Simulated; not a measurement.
# HfPbO3 (Pm-3m): relaxation of cell and atoms with PBEsol

Aim: the relaxation of cell and atoms of HfPbO3 with PBEsol.

Program: an electronic-structure code. These are calculated values, not measurements. Logs are shortened: lines on timing, memory, paths and dates and some standing lists are left out, and cuts for length are marked.

## Step 1: Starting point

Symmetry: Pm-3m, No. 221, cubic system. Conventional cell: a = 4.155 Å, b = 4.155 Å, c = 4.155 Å, α = 90.00°, β = 90.00°, γ = 90.00°. Pb (site symmetry m-3m) is surrounded by 12 O at 2.94 Å. Hf (site symmetry m-3m) is surrounded by 6 O at 2.08 Å. Around O (site symmetry 4/mmm) lie 2 Hf at 2.08 Å.

The cell comes from a database or a generator and needn't be the stable form of this composition.

## Step 2: Relaxation of cell and atoms, PBEsol

The input, input.yaml:

```yaml
crystal:
  lattice:
    - [4.155481, 0.0, 0.0]
    - [0.0, 4.155481, 0.0]
    - [0.0, 0.0, 4.155481]
  atoms:
    - { symbol: Pb, position: [0.0, 0.0, 0.0] }
    - { symbol: Hf, position: [0.5, 0.5, 0.5] }
    - { symbol: O, position: [0.5, 0.5, 0.0] }
    - { symbol: O, position: [0.5, 0.0, 0.5] }
    - { symbol: O, position: [0.0, 0.5, 0.5] }
hamiltonian:
  xc: pbesol
  pseudopotentials: { kind: paw }
kpoints:
  mp_grid: { grid: [7, 7, 7] }
scf:
  occupations: { method: fermi_dirac, width: 0.05 }
output:
  forces: true
  stress: true
  eigenvalues: true
relax:
  f_tol: 0.01
  max_steps: 40
  cell: { stress_tol: 0.05 }
```

Potentials or basis: built-in PAW.

Launch:

```
$ dft run input.yaml --threads 2 --pin off --max-ram 5632MiB --backend cpu --events-out ev --progress --plain --runs-dir out
```

Log:

```text
Warning: RAYON_NUM_THREADS=2 ignored (pool sized by the plan → 2); use --threads N
Engine: dft, aarch64-unknown-linux-gnu
Pseudopotentials: kind: paw
Pseudopotential: Pb, paw, valence charge 14, recommended cutoff 420 eV (normal), Pb.paw
Pseudopotential: Hf, paw, valence charge 26, recommended cutoff 420 eV (normal), Hf.paw
Pseudopotential: O, paw, valence charge 6, recommended cutoff 420 eV (normal), O.paw
Functional definition: PBEsol
  exchange = pbesol_x
  correlation = pbesol_c
Crystal: 5 atoms, lattice volume = 71.757 Å³
Basis set: ecut = 420 eV, 1365 PW (Γ), exchange–correlation on 60×60×60 points (8 copies of the dense FFT grid, shifted against one another)
Bands: 35, of which v1, the nominal top of the filled ones, is band 29 counted from 1 (28 counted from 0)
Symmetry: 48 space group operations
Space group: Pm-3m (ITA 221), of the structure as read, at distance tolerance 4.2e-5 Å
k-points: 20 of 343
Non-local potential: Pb, projectors of the file, l = 0: 2, l = 1: 2, l = 2: 2, l = 3: 2
Non-local potential: Hf, projectors of the file, l = 0: 3, l = 1: 2, l = 2: 2, l = 3: 3
Non-local potential: O, projectors of the file, l = 0: 2, l = 1: 2, l = 2: 1
PAW form: soft (Blöchl's): semilocal exchange-correlation on the pseudo side does not see the compensation charge
PAW frozen core: Pb, regenerated for the run's functional, and the local potential with it (the file was generated under x = pbe(κ = 0.804, μ = 0.2195149727645171), c = pbe(β = 0.06672455060314922))
PAW frozen core: Hf, regenerated for the run's functional, and the local potential with it (the file was generated under x = pbe(κ = 0.804, μ = 0.2195149727645171), c = pbe(β = 0.06672455060314922))
PAW frozen core: O, regenerated for the run's functional, and the local potential with it (the file was generated under x = pbe(κ = 0.804, μ = 0.2195149727645171), c = pbe(β = 0.06672455060314922))
PAW one-centre angular grid: Pb, 590 points (default); XC on 64 Gauss nodes
PAW one-centre angular grid: Hf, 590 points (default); XC on 64 Gauss nodes
PAW one-centre angular grid: O, 110 points (default); XC on 64 Gauss nodes
Initial density: superposition of atomic densities (neutral atoms: chi_scale 0, normalization atom), corrected by the library's trained network
Initial wavefunctions: pseudopotential atomic-orbital guess
Functional: x = pbesol(κ = 0.804, μ = 0.12345679012345678), c = pbesol(β = 0.046)
SCF iter   1: F=—  HF=-29040.487230 eV  |F-HF|=—  |Δ(HF+E_count)|=         —  Δρ=1.76e-2  dr2=1.96e-1  ethr=1.77e-3  ⟨swp⟩=6.5  Hψ=2715  notcnv=0
preconditioner: auto → Resta (q_TF=auto, 2.633 Å⁻¹)  ε∞=5.0  [insulator: Δε(μ)=2.436 eV  Ē_g=16.321 eV  σ=0.050 eV  W_gap=1.00  n_scr=26 (ndim 8)  ℏωp=32.8 eV  f_vac=0.007  D(μ)=0.00/eV (n_scr^D=0)  ε∞_Penn≈5.0]
SCF iter   2: F=—  HF=-29040.446308 eV  |F-HF|=—  |Δ(HF+E_count)|=   4.09e-2  Δρ=5.72e-3  dr2=2.58e-2  ethr=3.38e-4  ⟨swp⟩=2.0  Hψ=984  notcnv=0  defer=31
SCF iter   3: F=—  HF=-29040.440651 eV  |F-HF|=—  |Δ(HF+E_count)|=   5.66e-3  Δρ=1.18e-3  dr2=7.58e-4  ethr=4.45e-5  ⟨swp⟩=2.0  Hψ=1190  notcnv=0  defer=31
SCF iter   4: F=—  HF=-29040.440486 eV  |F-HF|=—  |Δ(HF+E_count)|=   1.64e-4  Δρ=2.08e-4  dr2=1.67e-5  ethr=1.31e-6  ⟨swp⟩=2.0  Hψ=1203  notcnv=0  defer=31
SCF iter   5: F=—  HF=-29040.440517 eV  |F-HF|=—  |Δ(HF+E_count)|=   3.02e-5  Δρ=4.30e-5  dr2=1.62e-6  ethr=2.88e-8  ⟨swp⟩=2.0  Hψ=1257  notcnv=0  defer=31
SCF iter   6: F=—  HF=-29040.440513 eV  |F-HF|=—  |Δ(HF+E_count)|=   3.64e-6  Δρ=2.70e-5  dr2=4.89e-7  ethr=2.80e-9  ⟨swp⟩=2.0  Hψ=1245  notcnv=0  defer=31
SCF iter   7: F=-29040.440513 eV  HF=-29040.440513 eV  |F-HF|=1.12e-8  |Δ(HF+E_count)|=   1.29e-7  Δρ=4.61e-6  dr2=2.83e-8  ethr=1.72e-10  ⟨swp⟩=8.1  Hψ=3134  notcnv=0
SCF 1 converged in 7 iterations: F = -29040.440513 eV  dr2 = 2.83e-8
relax step   1: F+E_penalty+E_count = -29040.44051286 eV  Δ(F+E_penalty+E_count) = +0.000e0 eV  max|allowed force component| = 8.423e-28 eV/Å  Δτ_max = 0.0000 Å  P = -4.420 GPa  Ω = 71.757 Å³  (7 SCF iters, dr2 threshold 1.00e-7 eV, accepted)
Crystal: 5 atoms, lattice volume = 69.049 Å³
Basis set: ecut = 420 eV, 1357 PW (Γ), exchange–correlation on 60×60×60 points (8 copies of the dense FFT grid, shifted against one another)
[... 59 lines left out ...]
SCF iter   6: F=-29040.467316 eV  HF=-29040.467316 eV  |F-HF|=6.55e-11  |Δ(HF+E_count)|=   2.92e-9  Δρ=4.14e-7  dr2=1.72e-10  ethr=9.71e-12  ⟨swp⟩=2.0  Hψ=2265  notcnv=0
SCF 6 converged in 6 iterations: F = -29040.467316 eV  dr2 = 1.72e-10
relax step   6: F+E_penalty+E_count = -29040.46731602 eV  Δ(F+E_penalty+E_count) = -2.486e-4 eV  max|allowed force component| = 5.806e-29 eV/Å  Δτ_max = 0.0000 Å  P = -0.002 GPa  Ω = 69.876 Å³  energy of the carried Pulay correction = +2.195e-4 eV  (6 SCF iters, dr2 threshold 5.98e-8 eV, accepted)
iter 1 solved again at ethr=9.05e-8 eV; its pass at ethr=3.10e-3 eV (dr2=5.25e-5 eV) is discarded
SCF iter   1: F=—  HF=-29040.467077 eV  |F-HF|=—  |Δ(HF+E_count)|=         —  Δρ=1.04e-5  dr2=1.31e-8  ethr=9.05e-8  ⟨swp⟩=3.1  Hψ=4630  notcnv=0
eigensolver tolerance schedule: the retry pair's looser diagonalisation over-reported the residual by 4019.87 of it (diagonalisation noise at 0.13 of the residual, at the tolerance the schedule requests for it); recorded, not acted on — ethr = c·dr2/N_el stays at c = 1.0e-1
preconditioner: auto → Resta (q_TF=auto, 2.645 Å⁻¹)  ε∞=5.1  [insulator: Δε(μ)=2.711 eV  Ē_g=16.438 eV  σ=0.050 eV  W_gap=1.00  n_scr=26 (ndim 8)  ℏωp=33.2 eV  f_vac=0.004  D(μ)=0.00/eV (n_scr^D=0)  ε∞_Penn≈5.1]
SCF iter   2: F=—  HF=-29040.467103 eV  |F-HF|=—  |Δ(HF+E_count)|=   2.65e-5  Δρ=3.88e-6  dr2=2.05e-9  ethr=2.25e-11  ⟨swp⟩=3.0  Hψ=1836  notcnv=0
SCF iter   3: F=—  HF=-29040.467103 eV  |F-HF|=—  |Δ(HF+E_count)|=  1.27e-10  Δρ=2.19e-6  dr2=8.12e-10  ethr=3.54e-12  ⟨swp⟩=2.0  Hψ=1090  notcnv=0
SCF iter   4: F=—  HF=-29040.467103 eV  |F-HF|=—  |Δ(HF+E_count)|=  3.49e-10  Δρ=1.02e-6  dr2=1.97e-10  ethr=1.40e-12  ⟨swp⟩=2.1  Hψ=945  notcnv=0
iter 5 did not close the SCF: its close was put off for the readings that it lacked (scf_convergence_deferred on its scf_iter line)
SCF iter   5: F=-29040.467103 eV  HF=-29040.467103 eV  |F-HF|=3.64e-12  |Δ(HF+E_count)|=  5.82e-11  Δρ=1.28e-7  dr2=6.04e-12  ethr=1.00e-12  ⟨swp⟩=1.1  Hψ=717  notcnv=0
SCF iter   6: F=-29040.467103 eV  HF=-29040.467103 eV  |F-HF|=0.00e0  |Δ(HF+E_count)|=    0.00e0  Δρ=4.13e-8  dr2=6.71e-13  ethr=1.00e-12  ⟨swp⟩=3.2  Hψ=2187  notcnv=0
SCF 7 converged in 6 iterations: F = -29040.467103 eV  dr2 = 6.71e-13
relax step   7: F+E_penalty+E_count = -29040.46710320 eV  Δ(F+E_penalty+E_count) = +2.128e-4 eV  max|allowed force component| = 8.961e-29 eV/Å  Δτ_max = 0.0000 Å  P = -0.005 GPa  Ω = 69.876 Å³  stress off target by 4.96e-3 GPa  SCF on the basis re-selected at this cell (its energy is not comparable with the rows above)  (6 SCF iters)
basis re-selected at this cell: Δ(F+E_penalty+E_count) = +2.128e-4 eV, ΔP = -0.003 GPa vs the last step (what re-selecting the basis moved, of the pressure what is left beyond the Pulay correction that the steps carried, after the strain that the cell walked since its last selection, with what the two solves' SCF thresholds leave and, on support functions, any second-order correction that the steps lacked; it is no measure of the basis error at this ecutwfc). This SCF's stress stands 4.96e-3 GPa from its target on what of the cell is left free (relax.cell.stress_tol is 5.00e-2 GPa) and its largest allowed force component is 8.96e-29 eV/Å (relax.f_tol is 1.00e-2 eV/Å): within both
SCF converged after 6 iterations
Free energy (F): -29040.467103 eV
Harris-Foulkes:  -29040.467103 eV  (|F-HF|=0.00e0)
Internal energy: -29040.467103 eV  (E = F + TS)
E sigma→0 (E₀):  -29040.467103 eV
Fermi energy:    12.810678 eV
--- Per-component energies (eV) ---
  E_band       = -58.736415
  E_kinetic    = 1231.212644
  E_local      = -8166.053206  (includes V_loc(G=0)·N_el)
  E_nonlocal   = -739.250816
  E_hartree    = 3656.074293
  E_xc         = -736.092221
  E_vxc        = -679.938968  (∫ρ·V_xc dr)
  E_paw        = -17516.722501  (= ΣΔE_a)
  E_vpaw       = 983.137906  (= ΣTr[D̂ρ^β])
  E_aug_tail   = 0.007467  (compensation charges beyond the density's cutoff)
  E_ewald      = -6771.061836
  E_core_change = 1.419072  (= ΣΔE_core)
  E_smearing   = -0.000000  (= −TS)
  E_closure    = -0.000000  (closes the sum)
  Σ components = -29040.467103   (vs F -29040.467103, Δ=0.00e0)
--- Forces (eV/Å), atoms counted from 1 ---
  atom   1  Pb    -0.00000000     0.00000000    -0.00000000
  atom   2  Hf     0.00000000    -0.00000000     0.00000000
  atom   3  O      0.00000000     0.00000000     0.00000000
  atom   4  O      0.00000000     0.00000000     0.00000000
  atom   5  O      0.00000000    -0.00000000    -0.00000000
  max |Σ_I F_I| component: 1.41e-28 eV/Å
--- Stress (GPa, compression-positive) ---
       -0.004959       0.000000      -0.000000
        0.000000      -0.004959      -0.000000
       -0.000000      -0.000000      -0.004959
  P = ⅓ Tr σ = -0.0050 GPa (-0.050 kbar)
--- Band table (eV; the first three rows and the last of 20) ---
  k-point 0: bands = ["-48.1559", "-17.0122", "-17.0122", "-17.0122", "-5.6157", "-4.8920", "-4.8920", "-4.0901", "-4.0901", "-4.0901", "-3.9432", "-3.9432", "1.9784", "1.9784", "1.9784", "2.0224", "2.0224", "2.0224", "2.0276", "5.3406", "8.7255", "8.7255", "8.7255", "10.4810", "10.4810", "10.4810", "11.1306", "11.1306", "11.1306", "15.6952", "15.6952", "15.6952", "18.1013", "18.1013", "18.1013"]
  k-point 1: bands = ["-48.1558", "-17.0424", "-17.0113", "-17.0113", "-5.5224", "-4.8627", "-4.8042", "-4.0945", "-4.0945", "-4.0897", "-3.9747", "-3.9269", "1.9796", "1.9796", "1.9897", "2.0222", "2.0244", "2.0244", "2.0276", "5.1414", "8.7606", "8.7606", "8.8482", "10.3304", "10.3304", "10.4323", "10.6468", "11.0832", "11.0832", "15.7053", "16.0933", "16.0933", "17.0214", "18.0250", "18.0250"]
  k-point 2: bands = ["-48.1555", "-17.1090", "-17.0092", "-17.0092", "-5.3517", "-4.7880", "-4.5699", "-4.1043", "-4.1043", "-4.0888", "-4.0545", "-3.8667", "1.9821", "1.9821", "2.0215", "2.0217", "2.0275", "2.0293", "2.0293", "4.7788", "8.2956", "8.8311", "8.8311", "10.0038", "10.0038", "10.3270", "10.6257", "11.0625", "11.0625", "15.3840", "15.7281", "16.7122", "16.7122", "18.1331", "18.1331"]
  k-point 19: bands = ["-48.1541", "-17.1497", "-17.1496", "-17.1496", "-4.5189", "-4.4924", "-4.4924", "-4.0613", "-4.0613", "-3.5676", "-3.5455", "-3.5455", "2.0203", "2.0417", "2.0417", "2.0420", "2.1086", "2.1125", "2.1125", "5.1844", "6.9016", "6.9016", "7.1450", "7.4872", "7.6791", "7.6791", "11.3646", "11.3646", "11.3904", "16.7611", "17.2214", "17.2214", "19.3725", "19.4163", "19.4163"]
--- Relaxed structure (5 steps of the walk, 5 accepted, 2 SCFs on fresh bases) ---
  F+E_penalty+E_count = -29040.46710320 eV   max|allowed force component| = 8.961e-29 eV/Å   (the final SCF, on the basis selected at the relaxed cell)
  cell:  # Å, volume = 69.8762 Å³
    - [4.118853327498245, -1.925929944387236e-34, 5.135813185032629e-34]
    - [6.419766481290789e-35, 4.118853327498245, -1.2839532962581572e-34]
    - [5.135813185032629e-34, -1.2839532962581572e-34, 4.118853327498245]
  atoms:
    - { symbol: Pb, position: [5.808791321538674e-34, -8.157026111107697e-34, -9.887304377094475e-35] }
    - { symbol: Hf, position: [0.49999999999999994, 0.49999999999999994, 0.49999999999999994] }
    - { symbol: O, position: [0.49999999999999994, 0.49999999999999994, 5.56160871211637e-35] }
    - { symbol: O, position: [0.49999999999999994, 8.52780002524948e-34, 0.49999999999999994] }
    - { symbol: O, position: [-8.713186982318071e-34, 0.49999999999999994, 0.49999999999999994] }
```

Wall time 13 s (2 threads of Arm Neoverse V2, shared host); peak memory 0.4 GiB.

What came out:

```
Free energy                            : -29040.4671 eV
Relaxed volume                         : 13.98 Å³/atom
Relaxed cell                           : a = 4.119 Å, b = 4.119 Å, c = 4.119 Å, α = 90.00°, β = 90.00°, γ = 90.00°
Space group after relaxing (to 0.05 Å) : Pm-3m (No. 221)
Energy gained by relaxing              : 5.3 meV/atom
Ionic steps                            : 7
Pressure after relaxing                : 0.0 GPa
Band gap on the k mesh                 : 2.71 eV, indirect (least direct gap 2.77 eV)
```

Step by step:
| step | energy change (eV) | largest force (eV/Å) | volume (Å³) |
| --- | --- | --- | --- |
| 1 | 0.0000 | 0.0000 | 71.76 |
| 2 | -0.0293 | 0.0000 | 69.05 |
| 3 | -0.0323 | 0.0000 | 69.97 |
| 4 | -0.0324 | 0.0000 | 69.94 |
| 5 | -0.0266 | 0.0000 | 69.94 |
| 6 | -0.0268 | 0.0000 | 69.88 |
| 7 | -0.0266 | 0.0000 | 69.88 |

Final structure:
```
Pb Hf O
1.0
     4.11885    0.00000    0.00000
     0.00000    4.11885    0.00000
     0.00000    0.00000    4.11885
Pb Hf O
1 1 3
Direct
  0.00000 0.00000 0.00000
  0.50000 0.50000 0.50000
  0.50000 0.50000 0.00000
  0.50000 0.00000 0.50000
  0.00000 0.50000 0.50000
```

Caveat: odd divisions of the mesh miss points on the zone boundary, where band edges often lie, so the gap on the mesh can be too wide; the plane-wave basis is chosen anew once the cell has moved, so the energies of steps on either side of that aren't comparable; the pressure holds a Pulay correction of +0.6 GPa for the finite cutoff; spin-orbit coupling is left out, which as a rule narrows the gap of such compounds by several tenths of an eV; the PAW data sets come from PBE, with cores solved anew for the run's functional, which leaves a small shift of forces and pressure. A k mesh can miss the band edges.

## Step 3: For comparison

An earlier run on the cell as given: functional PBEsol; potentials or basis built-in PAW; cutoff 420 eV (not typed: the program's choice for these potentials); k mesh 7 × 7 × 7; occupations fermi-dirac, width 0.05 eV; no spin polarisation.

* Pressure: -4.4 GPa
* Band gap on the k mesh: 2.62 eV, indirect (least direct gap 2.74 eV)
